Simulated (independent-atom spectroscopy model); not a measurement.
## Microprobe k-ratios of Al₂Ge₂O₇

Material: Al₂Ge₂O₇, density 4.096 g/cm³ (from a DFT-relaxed cell). k-ratios are calculated against notional pure-element standards by Monte Carlo with 8000 tracks; absorption is included, secondary fluorescence is not, and H to Be give no line. Absorption of lines under 1 keV comes from tables that are poor there, so their k-ratios are uncertain by tens of per cent; lines near an edge of the matrix are ill-defined too.

Beam 10 keV at normal incidence, take-off angle 40°.

```csv
line,mass share (%),k-ratio,k / mass fraction,escaping fraction,mean depth (nm)
Al Kα,17.3,0.124,0.72,0.66,220
Ge Lα,46.7,0.375,0.80,0.79,220
O Kα,36.0,0.268,0.74,0.53,240
```

Run: 0.42 s of CPU time on 1 thread of Intel(R) Xeon(R) Processor @ 2.60GHz (shared host), peak memory 0.87 GiB. The time includes the standards where they had not yet been cached.
